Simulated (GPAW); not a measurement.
# Al (Fm-3m) in GPAW: a series of runs

The runs below take Al through relaxation of cell and atoms, with LDA, PBEsol, RPBE, revPBE, BLYP.

All numbers are computed with GPAW 26.7.0; they aren't measurements. Logs are shortened: lines on timing, memory, paths and dates and some standing lists are left out, and cuts for length are marked. The log counts tension as positive stress, the text compression.

## (1) Starting point

The structure is cubic, space group Fm-3m (No. 225). Conventional cell: a = 4.050 Å, b = 4.050 Å, c = 4.050 Å, α = 90.00°, β = 90.00°, γ = 90.00°. Al (site symmetry m-3m) is surrounded by 12 Al at 2.86 Å.

## (2) Relaxation of cell and atoms, LDA

File run.py:

```python
from ase.filters import FrechetCellFilter
from ase.io import read, write
from ase.optimize import LBFGS
from gpaw import GPAW, PW

atoms = read('Al.xyz')

calc = GPAW(mode=PW(600),
            xc='LDA',
            kpts={'size': (11, 11, 11), 'gamma': True},
            occupations={'name': 'fermi-dirac', 'width': 0.05},
            nbands=7,
            convergence={'density': 1e-05, 'forces': 0.0001},
            maxiter=150,
            txt='gpaw.txt')
atoms.calc = calc
opt = LBFGS(FrechetCellFilter(atoms), trajectory='relax.traj', logfile='-')
done = opt.run(fmax=0.01, steps=100)
calc.write('gs.gpw')
write('result.traj', atoms)
print('Converged:', done)
print('Cell:', atoms.cell.cellpar().round(4))
print('Volume:', round(atoms.get_volume(), 4))
print(atoms.get_scaled_positions().round(5))
```

File Al.xyz:

```xyz
1
Lattice="0.0000000000 2.0248050000 2.0248050000 2.0248050000 0.0000000000 2.0248050000 2.0248050000 2.0248050000 0.0000000000" Properties=species:S:1:pos:R:3 pbc="T T T"
Al     0.0000000000      0.0000000000      0.0000000000
```

Potentials or basis: the program's PAW data sets (release 1.2.1) made for this functional, pw.

Launch:

```
> OMP_NUM_THREADS=1 python run.py
```

gpaw.txt:

```text
__  _  _
 | _ |_)|_||  |
 |__||  | ||/\| - 26.7.0

Input parameters:
  mode=PW(ecut=600.0),
  convergence={'density': 1e-05, 'forces': 0.0001},
  kpts=MonkhorstPack(size=(11, 11, 11), gamma=True),
  maxiter=150,
  nbands=7,
  occupations=Occupations(name='fermi-dirac', width=0.05),
  xc=XC(name='LDA')

Diagonalizing LCAO Hamiltonian
Converting LCAO to pw mode

       Al

Atoms  # Å, Bohr magnetons
|   | symbol |        x |        y |        z |    initial magnetic moments |
|---|--------|----------|----------|----------|-----------------------------|
| 0 |     Al | 0.000000 | 0.000000 | 0.000000 | ( 0.0000,  0.0000,  0.0000) |

Unit cell  # Å
| periodic |        x |        y |        z |  lengths |    angles |
|----------|----------|----------|----------|----------|-----------|
|      yes | 0.000000 | 2.024805 | 2.024805 | 2.863507 | 60.000000 |
|      yes | 2.024805 | 0.000000 | 2.024805 | 2.863507 | 60.000000 |
|      yes | 2.024805 | 2.024805 | 0.000000 | 2.863507 | 60.000000 |

Number of symmetries: 48
Symmetry operations  # r_c * U_cc + t_c -> r_c
|    | kind |            matrix            |
|----|------|------------------------------|
|  0 |  σ   |  1, 0, 0,  1, 0,-1,  1,-1, 0 |
|  1 |  C2  |  1, 0, 0,  1,-1, 0,  1, 0,-1 |
|  2 |  E   |  1, 0, 0,  0, 1, 0,  0, 0, 1 |
|  3 |  σ   |  1, 0, 0,  0, 0, 1,  0, 1, 0 |
|  4 |  C4  |  1, 0,-1,  1, 0, 0,  1,-1, 0 |
|  5 |  S6  |  1, 0,-1,  1,-1, 0,  1, 0, 0 |
|  6 |  σ   |  1, 0,-1,  0, 1,-1,  0, 0,-1 |
|  7 |  C3  |  1, 0,-1,  0, 0,-1,  0, 1,-1 |
|  8 |  S6  |  1,-1, 0,  1, 0, 0,  1, 0,-1 |
|  9 |  C4  |  1,-1, 0,  1, 0,-1,  1, 0, 0 |
| 10 |  C3  |  1,-1, 0,  0,-1, 1,  0,-1, 0 |
| 11 |  σ   |  1,-1, 0,  0,-1, 0,  0,-1, 1 |
| 12 |  σ   |  0, 1, 0,  1, 0, 0,  0, 0, 1 |
| 13 |  C4  |  0, 1, 0,  0, 1,-1, -1, 1, 0 |
[... 173 lines left out ...]
Fermi level: 6.915
Eigenvalues  # (at kpt = [0.000, 0.000, 0.000])
| band index |      eig [eV] | occ [0-2] |
|------------|---------------|-----------|
|          0 |        -4.165 |     2.000 |
|          1 |        19.454 |     0.000 |
|          2 |        19.454 |     0.000 |
|          3 |        19.454 |     0.000 |
|          4 |        20.724 |     0.000 |
|          5 |        20.724 |     0.000 |
|          6 |        20.724 |     0.000 |

No gap
No difference between direct/indirect transitions

Stress tensor  # eV/Ang^3
|         x |         y |         z |
|-----------|-----------|-----------|
|  0.021975 | -0.000000 |  0.000000 |
| -0.000000 |  0.021975 | -0.000000 |
|  0.000000 | -0.000000 |  0.021975 |

Forces  # eV/Ang
|        x |        y |       z |
|----------|----------|---------|
| -0.00000 | -0.00000 | 0.00000 |  # Al   0

Interpolating wave functions to new cell

       Al

Atoms  # Å, Bohr magnetons
|   | symbol |         x |         y |        z |    initial magnetic moments |
|---|--------|-----------|-----------|----------|-----------------------------|
| 0 |     Al | -0.000000 | -0.000000 | 0.000000 | ( 0.0000,  0.0000,  0.0000) |

Unit cell  # Å
| periodic |        x |        y |        z |  lengths |    angles |
|----------|----------|----------|----------|----------|-----------|
|      yes | 0.000000 | 2.014279 | 2.014279 | 2.848620 | 60.000000 |
|      yes | 2.014279 | 0.000000 | 2.014279 | 2.848620 | 60.000000 |
|      yes | 2.014279 | 2.014279 | 0.000000 | 2.848620 | 60.000000 |

Number of symmetries: 48
Symmetry operations  # r_c * U_cc + t_c -> r_c
|    | kind |            matrix            |
|----|------|------------------------------|
|  0 |  σ   |  1, 0, 0,  1, 0,-1,  1,-1, 0 |
|  1 |  C2  |  1, 0, 0,  1,-1, 0,  1, 0,-1 |
|  2 |  E   |  1, 0, 0,  0, 1, 0,  0, 0, 1 |
|  3 |  σ   |  1, 0, 0,  0, 0, 1,  0, 1, 0 |
|  4 |  C4  |  1, 0,-1,  1, 0, 0,  1,-1, 0 |
|  5 |  S6  |  1, 0,-1,  1,-1, 0,  1, 0, 0 |
|  6 |  σ   |  1, 0,-1,  0, 1,-1,  0, 0,-1 |
|  7 |  C3  |  1, 0,-1,  0, 0,-1,  0, 1,-1 |
|  8 |  S6  |  1,-1, 0,  1, 0, 0,  1, 0,-1 |
|  9 |  C4  |  1,-1, 0,  1, 0,-1,  1, 0, 0 |
| 10 |  C3  |  1,-1, 0,  0,-1, 1,  0,-1, 0 |
| 11 |  σ   |  1,-1, 0,  0,-1, 0,  0,-1, 1 |
| 12 |  σ   |  0, 1, 0,  1, 0, 0,  0, 0, 1 |
| 13 |  C4  |  0, 1, 0,  0, 1,-1, -1, 1, 0 |
[... 172 lines left out ...]
Fermi level: 7.062
Eigenvalues  # (at kpt = [0.000, 0.000, 0.000])
| band index |      eig [eV] | occ [0-2] |
|------------|---------------|-----------|
|          0 |        -4.124 |     2.000 |
|          1 |        19.689 |     0.000 |
|          2 |        19.689 |     0.000 |
|          3 |        19.689 |     0.000 |
|          4 |        21.078 |     0.000 |
|          5 |        21.078 |     0.000 |
|          6 |        21.078 |     0.000 |

No gap
No difference between direct/indirect transitions

Stress tensor  # eV/Ang^3
|        x |         y |         z |
|----------|-----------|-----------|
| 0.014974 |  0.000000 |  0.000000 |
| 0.000000 |  0.014974 | -0.000000 |
| 0.000000 | -0.000000 |  0.014974 |

Forces  # eV/Ang
|       x |        y |       z |
|---------|----------|---------|
| 0.00000 | -0.00000 | 0.00000 |  # Al   0

Interpolating wave functions to new cell

       Al

Atoms  # Å, Bohr magnetons
|   | symbol |        x |         y |        z |    initial magnetic moments |
|---|--------|----------|-----------|----------|-----------------------------|
| 0 |     Al | 0.000000 | -0.000000 | 0.000000 | ( 0.0000,  0.0000,  0.0000) |

Unit cell  # Å
| periodic |         x |         y |        z |  lengths |    angles |
|----------|-----------|-----------|----------|----------|-----------|
|      yes | -0.000000 |  1.992997 | 1.992997 | 2.818524 | 60.000000 |
|      yes |  1.992997 | -0.000000 | 1.992997 | 2.818524 | 60.000000 |
|      yes |  1.992997 |  1.992997 | 0.000000 | 2.818524 | 60.000000 |

Number of symmetries: 48
Symmetry operations  # r_c * U_cc + t_c -> r_c
|    | kind |            matrix            |
|----|------|------------------------------|
|  0 |  σ   |  1, 0, 0,  1, 0,-1,  1,-1, 0 |
|  1 |  C2  |  1, 0, 0,  1,-1, 0,  1, 0,-1 |
|  2 |  E   |  1, 0, 0,  0, 1, 0,  0, 0, 1 |
|  3 |  σ   |  1, 0, 0,  0, 0, 1,  0, 1, 0 |
|  4 |  C4  |  1, 0,-1,  1, 0, 0,  1,-1, 0 |
|  5 |  S6  |  1, 0,-1,  1,-1, 0,  1, 0, 0 |
|  6 |  σ   |  1, 0,-1,  0, 1,-1,  0, 0,-1 |
|  7 |  C3  |  1, 0,-1,  0, 0,-1,  0, 1,-1 |
|  8 |  S6  |  1,-1, 0,  1, 0, 0,  1, 0,-1 |
|  9 |  C4  |  1,-1, 0,  1, 0,-1,  1, 0, 0 |
| 10 |  C3  |  1,-1, 0,  0,-1, 1,  0,-1, 0 |
| 11 |  σ   |  1,-1, 0,  0,-1, 0,  0,-1, 1 |
| 12 |  σ   |  0, 1, 0,  1, 0, 0,  0, 0, 1 |
| 13 |  C4  |  0, 1, 0,  0, 1,-1, -1, 1, 0 |
[... 143 lines left out ...]
SCF iterations
|iter     | |      energy | eigst |  dens |force |
|---------|-|-------------|-------|-------|------|
|iter:   1| |   -4.187658 | -2.27 |       |      |
|iter:   2| |   -4.187583 | -5.87 | -1.91 |      |
|iter:   3| |   -4.186959c| -4.71 | -1.93 |      |
|iter:   4| |   -4.186917c| -5.45 | -2.47 |      |
|iter:   5| |   -4.186918c| -7.87c| -3.52 |      |
|iter:   6| |   -4.186918c| -7.69c| -3.98 |      |
|iter:   7| |   -4.186918c| -8.56c| -5.31c|      |
|iter:   8| |   -4.186918c| -9.95c| -5.77c|-25.21c|

Converged in 8 steps
Energy contributions relative to reference atoms: (reference = -6578.421307)

Energy contributions:
  Kinetic:           5.574139
  Coulomb:          -3.291264
  Zero:             -0.005945
  External:          0.000000
  Xc:               -6.461871
  Entropy:          -0.003953
  Spinorbit:         0.000000
  ----------------------------
  Free energy:      -4.188894
  Extrapolated:     -4.186918

dipole moment: (-6.878116, -6.878116, -6.878116)  # |e|*Ang

Fermi level: 7.364
Eigenvalues  # (at kpt = [0.000, 0.000, 0.000])
| band index |      eig [eV] | occ [0-2] |
|------------|---------------|-----------|
|          0 |        -4.037 |     2.000 |
|          1 |        20.174 |     0.000 |
|          2 |        20.174 |     0.000 |
|          3 |        20.174 |     0.000 |
|          4 |        21.814 |     0.000 |
|          5 |        21.814 |     0.000 |
|          6 |        21.814 |     0.000 |

No gap
No difference between direct/indirect transitions

Stress tensor  # eV/Ang^3
|         x |         y |         z |
|-----------|-----------|-----------|
| -0.000981 |  0.000000 |  0.000000 |
|  0.000000 | -0.000981 |  0.000000 |
|  0.000000 |  0.000000 | -0.000981 |

Forces  # eV/Ang
|       x |       y |       z |
|---------|---------|---------|
| 0.00000 | 0.00000 | 0.00000 |  # Al   0

Interpolating wave functions to new cell

       Al

Atoms  # Å, Bohr magnetons
|   | symbol |        x |         y |        z |    initial magnetic moments |
|---|--------|----------|-----------|----------|-----------------------------|
| 0 |     Al | 0.000000 | -0.000000 | 0.000000 | ( 0.0000,  0.0000,  0.0000) |

Unit cell  # Å
| periodic |         x |        y |        z |  lengths |    angles |
|----------|-----------|----------|----------|----------|-----------|
|      yes | -0.000000 | 1.994261 | 1.994261 | 2.820311 | 60.000000 |
|      yes |  1.994261 | 0.000000 | 1.994261 | 2.820311 | 60.000000 |
|      yes |  1.994261 | 1.994261 | 0.000000 | 2.820311 | 60.000000 |

Number of symmetries: 48
Symmetry operations  # r_c * U_cc + t_c -> r_c
|    | kind |            matrix            |
|----|------|------------------------------|
|  0 |  σ   |  1, 0, 0,  1, 0,-1,  1,-1, 0 |
|  1 |  C2  |  1, 0, 0,  1,-1, 0,  1, 0,-1 |
|  2 |  E   |  1, 0, 0,  0, 1, 0,  0, 0, 1 |
|  3 |  σ   |  1, 0, 0,  0, 0, 1,  0, 1, 0 |
|  4 |  C4  |  1, 0,-1,  1, 0, 0,  1,-1, 0 |
|  5 |  S6  |  1, 0,-1,  1,-1, 0,  1, 0, 0 |
|  6 |  σ   |  1, 0,-1,  0, 1,-1,  0, 0,-1 |
|  7 |  C3  |  1, 0,-1,  0, 0,-1,  0, 1,-1 |
|  8 |  S6  |  1,-1, 0,  1, 0, 0,  1, 0,-1 |
|  9 |  C4  |  1,-1, 0,  1, 0,-1,  1, 0, 0 |
| 10 |  C3  |  1,-1, 0,  0,-1, 1,  0,-1, 0 |
| 11 |  σ   |  1,-1, 0,  0,-1, 0,  0,-1, 1 |
| 12 |  σ   |  0, 1, 0,  1, 0, 0,  0, 0, 1 |
| 13 |  C4  |  0, 1, 0,  0, 1,-1, -1, 1, 0 |
[... 135 lines left out ...]
convergence criteria:
- Maximum integral of absolute [dens]ity change: 1e-05 electrons / valence electron
- Maximum change in the atomic [forces] across last 2 cycles: 0.0001 eV/Ang OR
Maximum error relative to the maximum force is below inf
- Maximum [total energy] change in last 3 cyles: 0.0005 eV / valence electron
- Maximum integral of absolute [eigenst]ate change: 4e-08 eV^2 / valence electron
maximum number of iterations: 150

SCF iterations
|iter     | |      energy | eigst |  dens |force |
|---------|-|-------------|-------|-------|------|
|iter:   1| |   -4.186933 | -4.67 |       |      |
|iter:   2| |   -4.186933 | -8.20c| -3.14 |      |
|iter:   3| |   -4.186931c| -7.15 | -3.16 |      |
|iter:   4| |   -4.186931c| -7.89c| -3.70 |      |
|iter:   5| |   -4.186931c| -9.47c| -4.75 |      |
|iter:   6| |   -4.186931c| -9.89c| -5.21c|      |
|iter:   7| |   -4.186931c|-10.73c| -6.56c|-25.62c|

Converged in 7 steps
Energy contributions relative to reference atoms: (reference = -6578.421307)

Energy contributions:
  Kinetic:           5.503634
  Coulomb:          -3.238436
  Zero:             -0.005906
  External:          0.000000
  Xc:               -6.444244
  Entropy:          -0.003956
  Spinorbit:         0.000000
  ----------------------------
  Free energy:      -4.188909
  Extrapolated:     -4.186931

dipole moment: (-6.882632, -6.882632, -6.882632)  # |e|*Ang

Fermi level: 7.346
Eigenvalues  # (at kpt = [0.000, 0.000, 0.000])
| band index |      eig [eV] | occ [0-2] |
|------------|---------------|-----------|
|          0 |        -4.042 |     2.000 |
|          1 |        20.145 |     0.000 |
|          2 |        20.145 |     0.000 |
|          3 |        20.145 |     0.000 |
|          4 |        21.770 |     0.000 |
|          5 |        21.770 |     0.000 |
|          6 |        21.770 |     0.000 |

No gap
No difference between direct/indirect transitions

Stress tensor  # eV/Ang^3
|        x |        y |        z |
|----------|----------|----------|
| 0.000037 | 0.000000 | 0.000000 |
| 0.000000 | 0.000037 | 0.000000 |
| 0.000000 | 0.000000 | 0.000037 |

Forces  # eV/Ang
|       x |       y |        z |
|---------|---------|----------|
| 0.00000 | 0.00000 | -0.00000 |  # Al   0

# Writing to gs.gpw (mode='')
```

Wall time 18 s (1 thread of Arm Neoverse V1, shared host); peak memory 0.15 GiB.

Results:

| Item | Value |
| --- | --- |
| Free energy | -4.1889 eV |
| Relaxed volume | 15.86 Å³/atom |
| Relaxed cell | a = 2.820 Å, b = 2.820 Å, c = 2.820 Å, α = 60.00°, β = 60.00°, γ = 60.00° |
| Space group after relaxing (to 0.05 Å) | Fm-3m (No. 225) |
| Energy gained by relaxing | 8.5 meV/atom |
| Ionic steps | 4 |
| Pressure after relaxing | 0.0 GPa |
| Band gap on the k mesh | none (metal or under the smearing width) |

Step by step:
```
step  energy change (eV)  largest force (eV/Å)  pressure (GPa)  volume (Å³)
   1              0.0000                0.0000           -3.52        16.60
   2             -0.0048                0.0000           -2.40        16.35
   3             -0.0085                0.0000            0.16        15.83
   4             -0.0085                0.0000           -0.01        15.86
```

Final structure:
```
Al
1.0
     0.00000    1.99426    1.99426
     1.99426    0.00000    1.99426
     1.99426    1.99426    0.00000
Al
1
Direct
  0.00000 0.00000 0.00000
```

Caveat: the real-space grid changes only in steps as the cell moves.

## (3) Relaxation of cell and atoms, PBEsol

run.py, as its differences from that of step 2:

```diff
@@ -2,9 +2,11 @@
 from ase.io import read, write
-from ase.optimize import LBFGS
-from gpaw import GPAW, PW
+from ase.optimize import FIRE
+from gpaw import GPAW, PW, setup_paths
 
-atoms = read('Al.xyz')
+setup_paths.insert(0, '.')
+
+atoms = read('POSCAR')
 
 calc = GPAW(mode=PW(600),
-            xc='LDA',
+            xc='PBEsol',
             kpts={'size': (11, 11, 11), 'gamma': True},
@@ -16,3 +18,3 @@
 atoms.calc = calc
-opt = LBFGS(FrechetCellFilter(atoms), trajectory='relax.traj', logfile='-')
+opt = FIRE(FrechetCellFilter(atoms), trajectory='relax.traj', logfile='-')
 done = opt.run(fmax=0.01, steps=100)
```

File POSCAR:

```
Al
1.0
    0.0000000000      2.0248050000      2.0248050000
    2.0248050000      0.0000000000      2.0248050000
    2.0248050000      2.0248050000      0.0000000000
Al
1
Direct
    0.0000000000      0.0000000000      0.0000000000
```

Potentials or basis: PAW data sets generated in the run's folder for this functional, pw.

Launch:

```
> gpaw-setup -f PBEsol Al
> OMP_NUM_THREADS=1 python run.py
```

Wall time 43 s (1 thread of Arm Neoverse V1, shared host); peak memory 0.17 GiB.

It converged, with:

| Property | Result |
| --- | --- |
| Free energy | -4.0957 eV |
| Relaxed volume | 16.22 Å³/atom |
| Relaxed cell | a = 2.842 Å, b = 2.842 Å, c = 2.842 Å, α = 60.00°, β = 60.00°, γ = 60.00° |
| Space group after relaxing (to 0.05 Å) | Fm-3m (No. 225) |
| Energy gained by relaxing | 2.1 meV/atom |
| Ionic steps | 9 |
| Pressure after relaxing | 0.1 GPa |
| Band gap on the k mesh | none (metal or under the smearing width) |

Step by step:
| step | energy change (eV) | largest force (eV/Å) | pressure (GPa) | volume (Å³) |
| --- | --- | --- | --- | --- |
| 1 | 0.0000 | 0.0000 | -1.78 | 16.60 |
| 2 | -0.0009 | 0.0000 | -1.36 | 16.51 |
| 3 | -0.0019 | 0.0000 | -0.58 | 16.35 |
| 4 | -0.0020 | 0.0000 | 0.37 | 16.16 |
| 5 | -0.0020 | 0.0000 | 0.35 | 16.17 |
| 6 | -0.0020 | 0.0000 | 0.30 | 16.18 |
| 7 | -0.0021 | 0.0000 | 0.24 | 16.19 |
| 8 | -0.0021 | 0.0000 | 0.16 | 16.21 |
| 9 | -0.0021 | 0.0000 | 0.07 | 16.22 |

Final structure:
```
Al
1.0
     0.00000    2.00926    2.00926
     2.00926    0.00000    2.00926
     2.00926    2.00926    0.00000
Al
1
Direct
  0.00000 0.00000 0.00000
```

Levels at points of the mesh, in eV from the Fermi level:
```csv
k point,band 1,band 2,band 3,band 4
"(0.00, 0.00, 0.00)",-11.26,12.71,12.71,12.71
```

Caveat: the real-space grid changes only in steps as the cell moves.

[end of part 1 of 2]
